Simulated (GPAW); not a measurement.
Runs of GPAW 26.7.0 on TiO2. The structure is tetragonal, space group P4_2/mnm (No. 136). The conventional cell has a = 4.600 Å, b = 4.600 Å, c = 2.959 Å, α = 90.00°, β = 90.00°, γ = 90.00°. Ti (site symmetry mmm) has 6 O at 1.95 to 1.98 Å as nearest neighbours. O (site symmetry m2m) has 3 Ti at 1.95 to 1.98 Å as nearest neighbours. The cell is a database's computed one.

| task | level | potentials or basis | U | cell | k mesh | band path | band points | data set | optimizer | fmax | gap on the mesh (eV) | pressure (GPa) | relaxed volume (Å³/atom) | largest force (eV/Å) |
| --- | --- | --- | --- | --- | --- | --- | --- | --- | --- | --- | --- | --- | --- | --- |
| band structure | LDA | JTH PAW 2.0, LDA, pw | - | as given | 4 × 4 × 6 | GXMGZRAZ,XR,MA | 60 | O jth, Ti jth | - | - | 1.77 | (b) | - | 0.12 |
| band structure | PBE | PAW data sets generated in the run's folder for this functional, pw | - | as given | 4 × 4 × 6 | GXMGZRAZ,XR,MA | 100 | - | - | - | 1.87 | 5.3 | - | 0.03 |
| band structure | WC | PAW data sets generated in the run's folder for this functional, pw | - | as given | 4 × 4 × 6 | GXMGZRAZ,XR,MA | 80 | - | - | - | 1.84 | -1.4 | - | 0.02 |
| single point | PBE | GPAW PAW data sets (gpaw-data 1.2.1), pw | - | as given | 6 × 6 × 9 | - | - | - | - | - | 1.87 | 5.3 | - | 0.03 |
| band structure | PBE+U | GPAW PAW data sets (gpaw-data 1.2.1), pw | Ti d U = 3.5 eV | as given | 4 × 4 × 6 | GXMGZRAZ,XR,MA | 100 | - | - | - | 2.43 | (c) | - | 0.08 |
| relaxation of cell and atoms | PW91 | PAW data sets generated in the run's folder for this functional, pw | - | relaxed | 4 × 4 × 6 | - | - | - | BFGS | 0.05 eV/Å | 1.85 | 0.1 | 10.65 | 0.03 |
| relaxation of cell and atoms | PBE+D3 | GPAW PAW data sets (gpaw-data 1.2.1), pw | - | relaxed | 4 × 4 × 6 | - | - | - | BFGS | 0.05 eV/Å | 1.85 | -0.1 | (a) | 0.01 |
| band structure | revTPSS | GPAW PAW data sets (gpaw-data 1.2.1), pw | - | as given | 4 × 4 × 6 | GXMGZRAZ,XR,MA | 100 | - | - | - | 2.01 | 3.0 | - | 0.05 |
| band structure | GLLB-SC | the program's PAW data sets (release 1.2.1) made for this functional, pw | - | as given | 4 × 4 × 6 | GXMGZRAZ,XR,MA | 80 | - | - | - | 3.78 | - | - | - |
| relaxation of cell and atoms | BP86 | PAW data sets generated in the run's folder for this functional, pw | - | relaxed | 4 × 4 × 6 | - | - | - | LBFGS | 0.05 eV/Å | 1.84 | 0.1 | 10.67 | 0.03 |
| band structure | vdW-DF-cx | GPAW PAW data sets (gpaw-data 1.2.1), pw | - | as given | 4 × 4 × 6 | GXMGZRAZ,XR,MA | 100 | - | - | - | 1.85 | - | - | 0.05 |

Alike in all rows: no spin polarisation; cutoff (eV) 800; smearing fermi-dirac 0.05 eV.

Task: Estimate the missing entries.

Result: (a) 10.58; (b) -9.1; (c) 9.2.

Caveats: the real-space grid changes only in steps as the cell moves (some runs); the PAW data sets were made with another functional, which shifts forces and pressure a little (some runs); the program truncates these outside data sets (some runs); an odd mesh through Γ misses points on the zone boundary, where band edges often lie (some runs); the GLLB-SC gap is the Kohn-Sham gap of the path plus the derivative discontinuity (some runs); a model potential gives levels but no total energy (some runs).

Not every run made on this cell is shown here.

Timing: 11 timed runs behind this (inputs of 6 atoms) took 2.1 to 7.3 min of wall time each (median 3.6 min), on one thread of various Arm Neoverse and Intel Xeon processors. For example: WC band structure, 2.1 min; PBE single point, 3 min; PBE band structure, 3.6 min; PBE+U band structure, 3.9 min; BP86 cell relaxation, 6.4 min; revTPSS band structure, 7.3 min. This isn't a like-for-like benchmark. The hosts were shared, so the times are rough.
